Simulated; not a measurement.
# Ga (I4/mmm): notebook, part 2 of 2

**4. Band structure, r2SCAN, spin-orbit coupling, no magnetisation**

The input, input.yaml:

```yaml
crystal:
  lattice:
    - [-1.3843987196, 1.3843987196, 2.3112238365]
    - [1.3843987196, -1.3843987196, 2.3112238365]
    - [1.3843987196, 1.3843987196, -2.3112238365]
  atoms:
    - { symbol: Ga, position: [0.0, 0.0, 0.0] }
hamiltonian:
  xc: r2scan
  pseudopotentials: { kind: paw_fr }
magnetization:
  noncollinear: true
  spin_orbit: true
kpoints:
  mp_grid: { grid: [10, 10, 10] }
  band_path:
    path:
      - [[0.0, 0.0, 0.0], [0.0, 0.0, 0.5], [-0.1793941871, 0.1793941871, 0.5], [-0.3396970935, 0.3396970935, 0.3396970935], [0.0, 0.0, 0.0], [0.5, 0.5, -0.5], [0.3396970935, 0.6603029065, -0.3396970935], [0.0, 0.5, 0.0], [0.25, 0.25, 0.25], [0.5, 0.5, -0.1793941871], [0.5, 0.5, -0.5]]
      - [[0.0, 0.0, 0.5], [0.25, 0.25, 0.25]]
    npoints: 14
scf:
  occupations: { method: fermi_dirac, width: 0.05 }
  n_extra_bands: 6
output:
  forces: true
  stress: true
  eigenvalues: true
  fatbands: true
  write_density: true
  write_potential: true
  elf: true
  volumetric_format: npy
```

Potentials or basis: built-in PAW.

Run with:

```
dft run input.yaml --threads 2 --pin off --max-ram 5632MiB --backend cpu --events-out ev --progress --plain --runs-dir out
```

Log:

```text
Warning: RAYON_NUM_THREADS=2 ignored (pool sized by the plan → 2); use --threads N
scf.n_extra_bands = 6 over 13 filled bands (N_el = 13.0): the run solves 19 bands
Engine: dft, aarch64-unknown-linux-gnu
Pseudopotentials: kind: paw_fr
Pseudopotential: Ga, paw_fr, valence charge 13, recommended cutoff 500 eV (meta_gga), Ga.paw#standard-fr
Functional definition: r2SCAN
  parameter k0 = 0.174
  parameter k1 = 0.065
  parameter a1 = 4.9479
  exchange = r2scan_x(k0 = k0, k1 = k1, a1 = a1)
  correlation = r2scan_c
non-collinear run that drives no moment, with spin-orbit: no starting moment large enough to seed its density (crystal.atoms[].spin), no starting occupations that ask for one, no magnetisation constraint and no magnetic field, so the semilocal B_xc is pinned to zero
[... 45 lines left out ...]
  E_vpaw       = -419.236621  (= ΣTr[D̂ρ^β])
  E_aug_tail   = -0.000047  (compensation charges beyond the density's cutoff)
  E_vtau       = 3.384189  (kinetic-family band-sum trace: ∫τ·v_τ [+ j·A + Jᵃ·Aᵃ] dr)
  E_ewald      = -1346.784685
  E_core_change = -0.639301  (= ΣΔE_core)
  E_smearing   = -0.003690  (= −TS)
  E_closure    = 0.000000  (closes the sum)
  Σ components = -3787.650487   (vs F -3787.650487, Δ=0.00e0)
--- Forces (eV/Å), atoms counted from 1 ---
  atom   1  Ga    -0.00000000     0.00000000     0.00000000
  max |Σ_I F_I| component: 5.55e-27 eV/Å
--- Stress (GPa, compression-positive) ---
        1.832138      -0.000000      -0.000000
       -0.000000       1.832138       0.000000
       -0.000000      -0.000000      -1.650914
  P = ⅓ Tr σ = 0.6711 GPa (6.711 kbar)
--- Band table (eV; the first three rows and the last of 102) ---
  k-point 0: bands = ["-5.3017", "-5.3017", "-5.2521", "-5.2521", "-4.8364", "-4.8364", "-4.7977", "-4.7977", "-4.6722", "-4.6722", "-1.6573", "-1.6573", "23.8284", "23.8284", "24.2751", "24.2751", "24.3975", "24.3975", "27.2873"]
  k-point 1: bands = ["-5.2763", "-5.2763", "-5.2477", "-5.2477", "-4.8324", "-4.8324", "-4.7866", "-4.7866", "-4.6890", "-4.6890", "-1.2358", "-1.2358", "21.6216", "21.6216", "22.3244", "22.3244", "23.0342", "23.0342", "24.7880"]
  k-point 2: bands = ["-5.2526", "-5.2526", "-5.2226", "-5.2226", "-4.8183", "-4.8183", "-4.7474", "-4.7474", "-4.7266", "-4.7266", "0.0434", "0.0434", "18.6306", "18.6306", "19.7561", "19.7561", "20.8009", "20.8009", "22.1602"]
  k-point 101: bands = ["-5.3774", "-5.3774", "-5.2986", "-5.2986", "-4.7407", "-4.7407", "-4.7324", "-4.7324", "-4.5543", "-4.5543", "5.8740", "5.8740", "6.2484", "6.2484", "17.9859", "17.9859", "18.1688", "18.1688", "21.0851"]
```

fatbands.tsv:

```text
# ik	k_distance	band	e_minus_ef	ga0_l0_4S_j1half	ga0_l1_4P_j1half	ga0_l1_4P_j3half	ga0_l2_3D_j3half	ga0_l2_3D_j5half
# fermi_ev = 10.443932
# lock_threshold_ev = 1e-12
# [0, 0, 0] at k_distance = 0.000000
# [0, 0, 0.5] at k_distance = 1.604625
# [-0.1793941871, 0.1793941871, 0.5] at k_distance = 2.180346
# [-0.3396970935, 0.3396970935, 0.3396970935] at k_distance = 2.907892
# [0, 0, 0] at k_distance = 4.449630
# [0.5, 0.5, -0.5] at k_distance = 5.808906
# [0.3396970935, 0.6603029065, -0.3396970935] at k_distance = 6.536452
# [0, 0.5, 0] at k_distance = 7.328686
# [0.25, 0.25, 0.25] at k_distance = 8.463328
# [0.5, 0.5, -0.1793941871] at k_distance = 9.354037
# [0.5, 0.5, -0.5] at k_distance = 10.382941
# [0, 0, 0.5] at k_distance = 10.382941
# [0.25, 0.25, 0.25] at k_distance = 11.062580
# jumps = 141
# n_points = 156
0	0.000000	0	-15.745670	0.000000	0.000000	0.000000	0.895472	0.104423
0	0.000000	1	-15.745670	0.000000	0.000000	0.000000	0.895472	0.104423
0	0.000000	2	-15.696012	0.000149	0.000000	0.000000	0.997997	0.001824
0	0.000000	3	-15.696012	0.000149	0.000000	0.000000	0.997997	0.001824
0	0.000000	4	-15.280374	0.000000	0.000000	0.000000	0.057551	0.942391
0	0.000000	5	-15.280374	0.000000	0.000000	0.000000	0.057551	0.942391
[... 2830 lines left out ...]
149	10.771306	4	-15.275246	0.000040	0.004023	0.000181	0.092812	0.902836
149	10.771306	5	-15.275246	0.000040	0.004023	0.000181	0.092812	0.902836
149	10.771306	6	-15.
```

It took 16 s on 2 threads of Arm Neoverse V2, shared host; peak memory 0.47 GiB.

Results:

| Property | Result |
| --- | --- |
| Free energy | -3787.6505 eV |
| Pressure | 0.7 GPa |
| Band gap on the k mesh | none (metal or under the smearing width) |

Stress tensor (GPa, compression positive):
```
 1.83  0.00  0.00
 0.00  1.83  0.00
 0.00  0.00 -1.65
```

Levels at the corners of the path, in eV from the Fermi level:
```tsv
point	band 11	band 12	band 13	band 14	band 15	band 16	band 17	band 18
Γ	-12.10	-12.10	13.38	13.38	13.83	13.83	13.95	13.95
X	-2.18	-2.18	-0.73	-0.73	3.95	3.95	5.49	5.49
Y	-1.22	-1.22	-0.60	-0.60	0.51	0.51	1.55	1.55
S	-3.07	-3.07	-1.78	-1.78	-1.56	-1.56	9.91	9.91
Γ	-12.10	-12.10	13.38	13.38	13.83	13.83	13.95	13.95
Z	-4.57	-4.57	-4.20	-4.20	7.54	7.54	7.72	7.72
S1	-3.07	-3.07	-1.78	-1.78	-1.56	-1.56	9.91	9.91
N	-5.04	-5.04	-4.46	-4.46	8.43	8.43	12.47	12.47
P	-0.19	-0.19	-0.07	-0.07	-0.03	-0.03	2.57	2.57
Y1	-1.22	-1.22	-0.60	-0.60	0.51	0.51	1.55	1.55
Z	-4.57	-4.57	-4.20	-4.20	7.54	7.54	7.72	7.72
X	-2.18	-2.18	-0.73	-0.73	3.95	3.95	5.49	5.49
P	-0.19	-0.19	-0.07	-0.07	-0.03	-0.03	2.57	2.57
```

Caveat: the PAW data sets come from PBE, with cores solved anew for the run's functional, which leaves a small shift of forces and pressure.

**5. Summary**

```tsv
level	spin	k mesh	cutoff (eV)	gap on the mesh (eV)	pressure (GPa)
BLYP	off	13 × 13 × 13	420	none	9.6
r2SCAN	off	13 × 13 × 13	500	none	0.2
r2SCAN	SOC, no magnetisation	10 × 10 × 10	500	none	0.7
```

Alike in all rows: task band structure; potentials or basis built-in PAW; cell as given; smearing fermi-dirac 0.05 eV.

The pressure there spans 0.2 GPa (r2SCAN) to 9.6 GPa (BLYP); a positive pressure means that this level wants a larger cell, a negative one a smaller.

Caveats: the PAW data sets come from PBE, with cores solved anew for the run's functional, which leaves a small shift of forces and pressure.

Absolute energies hang on the potentials; compare differences alone.
